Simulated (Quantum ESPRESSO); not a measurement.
LiTaO3:

```
Ta O Li
1.0
     2.57700    1.48783    4.59433
    -2.57700    1.48783    4.59433
     0.00000   -2.97566    4.59433
Ta O Li
2 6 2
Direct
  0.49910 0.49910 0.49910
  0.99910 0.99910 0.99910
  0.13630 0.77357 0.38073
  0.77357 0.38073 0.13630
  0.38073 0.13630 0.77357
  0.88073 0.27357 0.63630
  0.63630 0.88073 0.27357
  0.27357 0.63630 0.88073
  0.21920 0.21920 0.21920
  0.71920 0.71920 0.71920
```

* Program: Quantum ESPRESSO 7.5
* Task: single point
* Functional: PBE
* Potentials or basis: SSSP 1.3 efficiency PBE
* Cutoff: 748 eV
* Density cutoff: 5987 eV
* k mesh: 6 × 6 × 6
* Occupations: fermi-dirac, width 0.05 eV
* Spin: no spin polarisation

On this cell: pressure 5.4 GPa; largest force 0.273 eV/Å; band gap on the k mesh 3.91 eV, indirect (least direct gap 3.93 eV).

The same run follows on a disturbed copy (atoms moved at random, drawn with an rms of 0.05 Å):

```
CELL_PARAMETERS angstrom
2.57700 1.48783 4.59433
-2.57700 1.48783 4.59433
0.00000 -2.97566 4.59433
ATOMIC_POSITIONS crystal
Ta 0.49156 0.50214 0.49529
Ta 0.01108 0.99139 0.99371
O 0.12357 0.76734 0.39887
O 0.77326 0.38758 0.12663
O 0.38778 0.14004 0.77514
O 0.86950 0.27996 0.64892
O 0.63929 0.87003 0.27722
O 0.26872 0.64438 0.88670
Li 0.23062 0.21418 0.21906
Li 0.72098 0.70964 0.71988
```

**Question.** What does the disturbed cell give?

**Answer.** The energy moves by +25.5 meV/atom; pressure 7.1 GPa; largest force 2.974 eV/Å; band gap on the k mesh 3.97 eV, indirect (least direct gap 3.99 eV).

Forces in eV/Å, atoms in the order of the input:
```
Ta   1.029  1.460  0.912
Ta  -2.635 -0.856  1.081
O   -0.690  0.372 -0.251
O   -0.262 -0.648  0.430
O    0.509 -1.292 -0.827
O    0.365  0.351 -0.288
O   -0.321  0.359  0.366
O    2.124  0.270 -1.287
Li  -0.119 -0.044 -0.055
Li   0.001  0.029 -0.081
```

Stress tensor (GPa, compression positive):
```
10.36 -1.51 -2.69
-1.51  4.07  0.19
-2.69  0.19  6.73
```

Caveats: spin-orbit coupling is left out, which moves the levels of the heavy elements.

A k mesh can miss the band edges.

Timing: of two timed runs behind this (PBE single point; inputs of 10 atoms), the shorter took 4.3 min of wall time and the longer 13 min, on one thread of Intel Xeon Platinum 8259CL (Skylake/Cascade Lake). Launch command: `OMP_NUM_THREADS=1 pw.x -in pw.in > pw.out`. The hosts were shared with other jobs, which can slow a run.
